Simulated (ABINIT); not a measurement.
# RuN (F-43m) in ABINIT: reference runs

Aim: a first look at RuN with PBE, on the cell as given and on a disturbed one.

Program: ABINIT 10.8.3 (patched build). These are calculated values, not measurements. Logs are shortened: lines on timing, memory, paths and dates and some standing lists are left out, and cuts for length are marked. The log counts tension as positive stress, the text compression.

## 1. The crystal as given

Symmetry: F-43m, No. 216, cubic system. The conventional cell has a = 4.564 Å, b = 4.564 Å, c = 4.564 Å, α = 90.00°, β = 90.00°, γ = 90.00°. Ru (site symmetry -43m) is surrounded by 4 N at 1.98 Å. N (site symmetry -43m) is surrounded by 4 Ru at 1.98 Å.

The cell comes from a database or a generator and needn't be the stable form of this composition.

## 2. Single point, PBE

File run.abi:

```
# Pseudopotentials
pp_dirpath "./"
pseudos "Ru.GGA_PBE-JTH.xml, N.GGA_PBE-JTH.xml"

# Structure
structure "poscar:POSCAR"
natom 2

# Plane-wave basis
ecut 26.0
pawecutdg 48.0

# k points
kptopt 1
ngkpt 10 10 10
nshiftk 1
shiftk 0.0 0.0 0.0

# Exchange and correlation
ixc 11

# Bands and occupations
nband 15
occopt 3
tsmear 0.00183747

# SCF cycle
nstep 100
tolvrs 1.0e-9

# Output
iomode 3
prtwf 0
prtden 0
prteig 0
prtebands 0
```

File POSCAR:

```
RuN
1.0
    0.0000000000      2.2821370000      2.2821370000
    2.2821370000      0.0000000000      2.2821370000
    2.2821370000      2.2821370000      0.0000000000
Ru N
1 1
Direct
    0.0000000000      0.0000000000      0.0000000000  Ru
    0.2500000000      0.2500000000      0.2500000000  N
```

Potentials or basis: JTH PAW PBE v2.0.

The run is started by

```sh
abinit run.abi > log 2>&1
```

run.abo:

```text
.Version 10.8.3 of ABINIT
 Symmetries : space group F-4 3 m (#216); Bravais cF (face-center cubic)
================================================================================
 Values of the parameters that define the memory need of the present run
     intxc =       0    ionmov =       0      iscf =      17    lmnmax =      18
     lnmax =       6     mgfft =      30  mpssoang =       3    mqgrid =    3001
     natom =       2  nloc_mem =       2    nspden =       1   nspinor =       1
    nsppol =       1      nsym =      24    n1xccc =       1    ntypat =       2
    occopt =       3   xclevel =       2
       mpw =        1031          nfft =       27000          nkpt =          47
 PAW method is used; the additional fine FFT grid is defined by:
   mgfftf=        40    nfftf =     64000
================================================================================
================================================================================

--------------------------------------------------------------------------------
------------- Echo of variables that govern the present computation ------------
--------------------------------------------------------------------------------
 -outvars: echo values of preprocessed input variables --------
            acell      1.0000000000E+00  1.0000000000E+00  1.0000000000E+00 Bohr
              amu      1.01070000E+02  1.40067400E+01
             ecut      2.60000000E+01 Hartree
              ixc          11
         kptrlatt       10    0    0      0   10    0      0    0   10
          kptrlen      6.09895708E+01
            natom           2
            nband          15
            ngfft          30      30      30
          ngfftdg          40      40      40
             nkpt          47
            nstep         100
             nsym          24
           ntypat           2
           occopt           3
        pawecutdg      4.80000000E+01 Hartree
         pawxcdev           0
           prtden           0
        prtebands           0
           prteig           0
            prtwf           0
            rprim      0.0000000000E+00  4.3126139118E+00  4.3126139118E+00
                       4.3126139118E+00  0.0000000000E+00  4.3126139118E+00
                       4.3126139118E+00  4.3126139118E+00  0.0000000000E+00
          spgroup         216
           tolvrs      1.00000000E-09
           tsmear      1.83747000E-03 Hartree
            typat      1  2
           useylm           1
           xangst      0.0000000000E+00  0.0000000000E+00  0.0000000000E+00
                       1.1410685000E+00  1.1410685000E+00  1.1410685000E+00
            xcart      0.0000000000E+00  0.0000000000E+00  0.0000000000E+00
                       2.1563069559E+00  2.1563069559E+00  2.1563069559E+00
             xred      0.0000000000E+00  0.0000000000E+00  0.0000000000E+00
                       2.5000000000E-01  2.5000000000E-01  2.5000000000E-01
            znucl       44.00000    7.00000

================================================================================

 chkinp: Checking input parameters for consistency.

================================================================================
== DATASET  1 ==================================================================

--- !DatasetInfo
iteration_state: {dtset: 1, }
dimensions: {natom: 2, nkpt: 47, mband: 15, nsppol: 1, nspinor: 1, nspden: 1, mpw: 1031, }
cutoff_energies: {ecut:  26.0, pawecutdg:  48.0, }
electrons: {nelect:   2.10000000E+01, charge:   0.00000000E+00, occopt:   3.00000000E+00, tsmear:   1.83747000E-03, }
meta: {optdriver: 0, ionmov: 0, optcell: 0, iscf: 17, paral_kgb: 0, }
...

 Exchange-correlation functional for the present dataset will be:
  GGA: Perdew-Burke-Ernzerhof functional - ixc=11
  J.P.Perdew, K.Burke, M.Ernzerhof, PRL 77, 3865 (1996)

 Real(R)+Recip(G) space primitive vectors, cartesian coordinates (Bohr,Bohr^-1):
 R(1)=  0.0000000  4.3126139  4.3126139  G(1)= -0.1159390  0.1159390  0.1159390
 R(2)=  4.3126139  0.0000000  4.3126139  G(2)=  0.1159390 -0.1159390  0.1159390
 R(3)=  4.3126139  4.3126139  0.0000000  G(3)=  0.1159390  0.1159390 -0.1159390
 Unit cell volume ucvol=  1.6041750E+02 bohr^3
 Angles (23,13,12)=  6.00000000E+01  6.00000000E+01  6.00000000E+01 degrees

 Coarse grid specifications (used for wave-functions):

 getcut: wavevector=  0.0000  0.0000  0.0000  ngfft=  30  30  30
         ecut(hartree)=     26.000   => boxcut(ratio)=   2.14534

 Fine grid specifications (used for densities):

 getcut: wavevector=  0.0000  0.0000  0.0000  ngfft=  40  40  40
         ecut(hartree)=     48.000   => boxcut(ratio)=   2.10290

--- Pseudopotential description ------------------------------------------------
- pspini: atom type   1  psp file is ./Ru.GGA_PBE-JTH.xml
 Pseudopotential format is: paw10
 basis_size (lnmax)=  6 (lmn_size= 18), orbitals=   0   0   1   1   2   2
[... 38 lines left out ...]
 ETOT 14  -105.70591010875     2.558E-12 2.038E-05 6.054E-10

 At SCF step   14       nres2   =  6.05E-10 < tolvrs=  1.00E-09 =>converged.

 Cartesian components of stress tensor (hartree/bohr^3)
  sigma(1 1)=  1.24545685E-04  sigma(3 2)=  0.00000000E+00
  sigma(2 2)=  1.24545685E-04  sigma(3 1)=  0.00000000E+00
  sigma(3 3)=  1.24545685E-04  sigma(2 1)=  0.00000000E+00

--- !ResultsGS
iteration_state: {dtset: 1, }
comment   : Summary of ground state results
lattice_vectors:
- [  0.0000000,   4.3126139,   4.3126139, ]
- [  4.3126139,   0.0000000,   4.3126139, ]
- [  4.3126139,   4.3126139,   0.0000000, ]
lattice_lengths: [   6.09896,    6.09896,    6.09896, ]
lattice_angles: [ 60.000,  60.000,  60.000, ] # degrees, (23, 13, 12)
lattice_volume:   1.6041750E+02
convergence: {deltae:  2.558E-12, res2:  6.054E-10, residm:  2.038E-05, diffor: null, }
etotal    :  -1.05705910E+02
entropy   :   0.00000000E+00
fermie    :   3.82638189E-01
cartesian_stress_tensor: # hartree/bohr^3
- [  1.24545685E-04,   0.00000000E+00,   0.00000000E+00, ]
- [  0.00000000E+00,   1.24545685E-04,   0.00000000E+00, ]
- [  0.00000000E+00,   0.00000000E+00,   1.24545685E-04, ]
pressure_GPa:  -3.6643E+00
xred      :
- [  0.0000E+00,   0.0000E+00,   0.0000E+00, Ru]
- [  2.5000E-01,   2.5000E-01,   2.5000E-01,  N]
cartesian_forces: # hartree/bohr
- [ -0.00000000E+00,  -0.00000000E+00,  -0.00000000E+00, ]
- [ -0.00000000E+00,  -0.00000000E+00,  -0.00000000E+00, ]
force_length_stats: {min:   0.00000000E+00, max:   0.00000000E+00, mean:   0.00000000E+00, }
...

 Integrated electronic density in atomic spheres:
 ------------------------------------------------
 Atom  Sphere_radius  Integrated_density
    1        2.21047         13.80208953
    2        1.20497          2.51961417

================================================================================

 ----iterations are completed or convergence reached----

 Mean square residual over all n,k,spin=   61.940E-09; max=  20.383E-06
 reduced coordinates (array xred) for    2 atoms
       0.000000000000      0.000000000000      0.000000000000
       0.250000000000      0.250000000000      0.250000000000
 rms dE/dt=  0.0000E+00; max dE/dt=  0.0000E+00; dE/dt below (all hartree)
    1       0.000000000000      0.000000000000      0.000000000000
    2       0.000000000000      0.000000000000      0.000000000000

 cartesian coordinates (angstrom) at end:
    1      0.00000000000000     0.00000000000000     0.00000000000000
    2      1.14106850000000     1.14106850000000     1.14106850000000

 cartesian forces (hartree/bohr) at end:
    1     -0.00000000000000    -0.00000000000000    -0.00000000000000
    2     -0.00000000000000    -0.00000000000000    -0.00000000000000
 frms,max,avg= 0.0000000E+00 0.0000000E+00   0.000E+00  0.000E+00  0.000E+00 h/b

 cartesian forces (eV/Angstrom) at end:
    1     -0.00000000000000    -0.00000000000000    -0.00000000000000
    2     -0.00000000000000    -0.00000000000000    -0.00000000000000
 frms,max,avg= 0.0000000E+00 0.0000000E+00   0.000E+00  0.000E+00  0.000E+00 e/A
 length scales=  1.000000000000  1.000000000000  1.000000000000 bohr
              =  0.529177210544  0.529177210544  0.529177210544 angstroms
 Fermi (or HOMO) energy (hartree) =   0.38264   Average Vxc (hartree)=  -0.43857
 Eigenvalues (hartree) for nkpt=  47  k points:
 kpt#   1, nband= 15, wtk=  0.00100, kpt=  0.0000  0.0000  0.0000 (reduced coord)
  -2.30610   -1.20234   -1.20234   -1.20234   -0.23062    0.12934    0.12934    0.12934
   0.32405    0.32405    0.43053    0.54276    0.54276    0.54276    0.92607
      occupation numbers for kpt#   1
   2.00000    2.00000    2.00000    2.00000    2.00000    2.00000    2.00000    2.00000
   2.00000    2.00000    0.00000    0.00000    0.00000    0.00000    0.00000
 prteigrs : prtvol=0 or 1, do not print more k-points.

--- !EnergyTerms
iteration_state     : {dtset: 1, }
comment             : Components of total free energy in Hartree
kinetic             :  1.73912735487031E+01
hartree             :  2.10347376234890E+01
xc                  : -6.53645628786144E+00
Ewald energy        : -8.21228161738524E+01
psp_core            :  4.61482835230500E+00
local_psp           : -6.78507135191217E+01
PAW spherical_terms :  7.76372914805998E+00
internal            : -1.05705417308278E+02
'-kT*entropy'       : -4.80644157233865E-04
total_energy        : -1.05705897952436E+02
total_energy_eV     : -2.87640401766198E+03
...

--- !EnergyTermsDC
iteration_state     : {dtset: 1, }
comment             : '"Double-counting" decomposition of free energy'
band_energy         : -9.64856604409230E+00
Ewald energy        : -8.21228161738524E+01
psp_core            :  4.61482835230500E+00
xc_dc               : -1.93824678443355E+01
PAW spherical_terms :  8.33592245384917E-01
internal            : -1.05705429464590E+02
'-kT*entropy'       : -4.80644157233865E-04
total_energy_dc     : -1.05705910108748E+02
total_energy_dc_eV  : -2.87640434845208E+03
...

--- !EnergyTermsWithPAWCore
iteration_state     : {dtset: 1, }
comment             : 'Components of total free energy, including PAW core contributions'
Total energy        : -4.58583455099612E+03
Total energy DC     : -4.58583456315243E+03
Total energy (eV)   : -1.24786915227320E+05
Total energy DC (eV): -1.24786915558110E+05
...

 Cartesian components of stress tensor (hartree/bohr^3)
  sigma(1 1)=  1.24545685E-04  sigma(3 2)=  0.00000000E+00
  sigma(2 2)=  1.24545685E-04  sigma(3 1)=  0.00000000E+00
  sigma(3 3)=  1.24545685E-04  sigma(2 1)=  0.00000000E+00

-Cartesian components of stress tensor (GPa)         [Pressure= -3.6643E+00 GPa]
- sigma(1 1)=  3.66426057E+00  sigma(3 2)=  0.00000000E+00
- sigma(2 2)=  3.66426057E+00  sigma(3 1)=  0.00000000E+00
- sigma(3 3)=  3.66426057E+00  sigma(2 1)=  0.00000000E+00

== END DATASET(S) ==============================================================
================================================================================

 -outvars: echo values of variables after computation  --------
            acell      1.0000000000E+00  1.0000000000E+00  1.0000000000E+00 Bohr
           etotal     -1.0570591011E+02
            fcart     -0.0000000000E+00 -0.0000000000E+00 -0.0000000000E+00
                      -0.0000000000E+00 -0.0000000000E+00 -0.0000000000E+00
            rprim      0.0000000000E+00  4.3126139118E+00  4.3126139118E+00
                       4.3126139118E+00  0.0000000000E+00  4.3126139118E+00
                       4.3126139118E+00  4.3126139118E+00  0.0000000000E+00
           strten      1.2454568540E-04  1.2454568540E-04  1.2454568540E-04
                       0.0000000000E+00  0.0000000000E+00  0.0000000000E+00
           xangst      0.0000000000E+00  0.0000000000E+00  0.0000000000E+00
                       1.1410685000E+00  1.1410685000E+00  1.1410685000E+00
             xred      0.0000000000E+00  0.0000000000E+00  0.0000000000E+00
                       2.5000000000E-01  2.5000000000E-01  2.5000000000E-01
 Calculation completed.
```

It took 31 s on 1 thread of Arm Neoverse V1, shared host; peak memory 0.12 GiB.

Results:

| Quantity | Value |
| --- | --- |
| Free energy | -2876.4043 eV |
| Pressure | -3.7 GPa |
| Band gap on the k mesh | none (metal or under the smearing width) |
| Valence electrons inside the program's atomic spheres | Ru 13.80; N 2.52 |

## 3. Single point, PBE (atoms moved at random, drawn with an rms of 0.05 Å)

run.abi, as its differences from that of step 2:

```diff
@@ -5,4 +5,17 @@
 # Structure
-structure "poscar:POSCAR"
+acell 6.0989570792 6.0989570792 6.0989570792
+rprim
+     0.0000000000     0.7071067812     0.7071067812
+     0.7071067812     0.0000000000     0.7071067812
+     0.7071067812     0.7071067812     0.0000000000
+ntypat 2
+znucl 44 7
 natom 2
+typat 1 2
+xcart
+     0.0386822222    -0.0074488952    -0.0264454036
+     1.1623288883     1.1194657912     1.1565870316 Angstrom
+chkprim 0
+chksymtnons 0
+tolsym 1.0e-6
 
@@ -33,4 +46,8 @@
 prtwf 0
-prtden 0
 prteig 0
 prtebands 0
+enunit 2
+prtden 1
+prtvha 1
+prtvclmb 1
+prtpot 1
```

Potentials or basis: JTH PAW PBE v2.0.

The run is started by

```sh
abinit run.abi > log 2>&1
```

run.abo:

```text
.Version 10.8.3 of ABINIT
 Symmetries : space group P1 (#  1); Bravais aP (primitive triclinic)
================================================================================
 Values of the parameters that define the memory need of the present run
     intxc =       0    ionmov =       0      iscf =      17    lmnmax =      18
     lnmax =       6     mgfft =      30  mpssoang =       3    mqgrid =    3001
     natom =       2  nloc_mem =       2    nspden =       1   nspinor =       1
    nsppol =       1      nsym =       1    n1xccc =       1    ntypat =       2
    occopt =       3   xclevel =       2
       mpw =        1031          nfft =       27000          nkpt =         504
 PAW method is used; the additional fine FFT grid is defined by:
   mgfftf=        40    nfftf =     64000
================================================================================
================================================================================

--------------------------------------------------------------------------------
------------- Echo of variables that govern the present computation ------------
--------------------------------------------------------------------------------
 -outvars: echo values of preprocessed input variables --------
            acell      6.0989570792E+00  6.0989570792E+00  6.0989570792E+00 Bohr
              amu      1.01070000E+02  1.40067400E+01
          chkprim           0
      chksymtnons           0
             ecut      2.60000000E+01 Hartree
           enunit           2
                       outvar_i_n : Printing only first  50 k-points.
              ixc          11
                       outvar_i_n : Printing only first  50 k-points.
         kptrlatt       10    0    0      0   10    0      0    0   10
          kptrlen      6.09895708E+01
            natom           2
            nband          15
            ngfft          30      30      30
          ngfftdg          40      40      40
             nkpt         504
            nstep         100
             nsym           1
           ntypat           2
                       prtocc : prtvol=0, do not print more k-points.
           occopt           3
        pawecutdg      4.80000000E+01 Hartree
         pawxcdev           0
        prtebands           0
[... 175 lines left out ...]
   0.32388    0.32409    0.42986    0.53260    0.54559    0.55106    0.92244
      occupation numbers for kpt#   1
   2.00000    2.00000    2.00000    2.00000    2.00000    2.00000    2.00000    2.00000
   2.00000    2.00000    0.00000    0.00000    0.00000    0.00000    0.00000
 prteigrs : prtvol=0 or 1, do not print more k-points.

 Fermi (or HOMO) energy (eV) =  10.42164   Average Vxc (eV)= -11.93395
 Eigenvalues (   eV  ) for nkpt= 504  k points:
 kpt#   1, nband= 15, wtk=  0.00100, kpt=  0.0000  0.0000  0.0000 (reduced coord)
 -62.75585  -32.77384  -32.72995  -32.66069   -6.28088    3.39910    3.48301    3.66953
   8.81325    8.81894   11.69714   14.49292   14.84612   14.99510   25.10078
 prteigrs : prtvol=0 or 1, do not print more k-points.

--- !EnergyTerms
iteration_state     : {dtset: 1, }
comment             : Components of total free energy in Hartree
kinetic             :  1.73927724323188E+01
hartree             :  2.10395292250130E+01
xc                  : -6.53679122125718E+00
Ewald energy        : -8.21146796659382E+01
psp_core            :  4.61482836145655E+00
local_psp           : -6.78647020535656E+01
PAW spherical_terms :  7.76406405509399E+00
internal            : -1.05704978866879E+02
'-kT*entropy'       : -4.47208249044842E-04
total_energy        : -1.05705426075128E+02
total_energy_eV     : -2.87639117722629E+03
...

--- !EnergyTermsDC
iteration_state     : {dtset: 1, }
comment             : '"Double-counting" decomposition of free energy'
band_energy         : -9.65130137749774E+00
Ewald energy        : -8.21146796659382E+01
psp_core            :  4.61482836145655E+00
xc_dc               : -1.93871610920141E+01
PAW spherical_terms :  8.33327254002508E-01
internal            : -1.05704986519991E+02
'-kT*entropy'       : -4.47208249044842E-04
total_energy_dc     : -1.05705433728240E+02
total_energy_dc_eV  : -2.87639138547809E+03
...

--- !EnergyTermsWithPAWCore
iteration_state     : {dtset: 1, }
comment             : 'Components of total free energy, including PAW core contributions'
Total energy        : -4.58583407911881E+03
Total energy DC     : -4.58583408677192E+03
Total energy (eV)   : -1.24786902386884E+05
Total energy DC (eV): -1.24786902595136E+05
...

 Cartesian components of stress tensor (hartree/bohr^3)
  sigma(1 1)=  1.14881278E-04  sigma(3 2)= -3.80660686E-05
  sigma(2 2)=  1.13762176E-04  sigma(3 1)= -2.85068290E-05
  sigma(3 3)=  1.23531858E-04  sigma(2 1)=  1.02182730E-04

-Cartesian components of stress tensor (GPa)         [Pressure= -3.4538E+00 GPa]
- sigma(1 1)=  3.37992389E+00  sigma(3 2)= -1.11994240E+00
- sigma(2 2)=  3.34699878E+00  sigma(3 1)= -8.38699864E-01
- sigma(3 3)=  3.63443273E+00  sigma(2 1)=  3.00631970E+00

== END DATASET(S) ==============================================================
================================================================================

 -outvars: echo values of variables after computation  --------
            acell      6.0989570792E+00  6.0989570792E+00  6.0989570792E+00 Bohr
           etotal     -1.0570543373E+02
            fcart     -3.4893133566E-03 -2.7159576416E-03  9.3934227293E-03
                       3.4893133566E-03  2.7159576416E-03 -9.3934227293E-03
            rprim      0.0000000000E+00  7.0710678120E-01  7.0710678120E-01
                       7.0710678120E-01  0.0000000000E+00  7.0710678120E-01
                       7.0710678120E-01  7.0710678120E-01  0.0000000000E+00
           strten      1.1488127806E-04  1.1376217635E-04  1.2353185766E-04
                      -3.8066068589E-05 -2.8506828952E-05  1.0218272983E-04
           xangst      3.8682222200E-02 -7.4488952000E-03 -2.6445403600E-02
                       1.1623288883E+00  1.1194657912E+00  1.1565870316E+00
             xred     -1.5901000038E-02  4.3130000112E-03  1.2637000022E-02
                       2.4400900017E-01  2.6279100017E-01  2.4652500017E-01
 Calculation completed.
```

Wall time 5.1 min (1 thread of Arm Neoverse V1, shared host); peak memory 0.36 GiB.

What came out:

| Property | Result |
| --- | --- |
| Free energy | -2876.3914 eV |
| Pressure | -3.5 GPa |
| Largest force | 0.534 eV/Å |
| Band gap on the k mesh | none (metal or under the smearing width) |
| Valence electrons inside the program's atomic spheres | Ru 13.80; N 2.54 |

Forces in eV/Å, atoms in the order of the input:
```
Ru  -0.179 -0.140  0.483
N    0.179  0.140 -0.483
```

Levels at points of the mesh, in eV from the Fermi level:
```tsv
k point	band 7	band 8	band 9	band 10	band 11	band 12	band 13	band 14	band 15
(0.00, 0.00, 0.00)	-6.94	-6.75	-1.61	-1.60	1.28	4.07	4.42	4.57	14.68
(0.50, 0.00, 0.00)	-6.16	-6.10	-1.21	-1.05	-0.85	2.37	2.47	6.45	9.03
(0.00, 0.50, 0.00)	-6.18	-6.12	-1.22	-1.04	-0.82	2.39	2.50	6.45	9.01
(0.50, 0.50, 0.00)	-4.79	-4.46	-2.66	-0.63	0.30	0.54	0.87	8.81	11.59
(0.00, 0.00, 0.50)	-6.41	-6.27	-1.14	-1.05	-0.47	2.89	2.93	6.42	8.70
(0.50, 0.00, 0.50)	-4.67	-4.58	-2.65	-0.63	0.28	0.66	0.75	8.81	11.58
(0.00, 0.50, 0.50)	-4.69	-4.57	-2.65	-0.63	0.28	0.64	0.76	8.81	11.58
(0.50, 0.50, 0.50)	-6.25	-6.22	-1.22	-1.02	-0.65	2.60	2.70	6.44	8.87
```
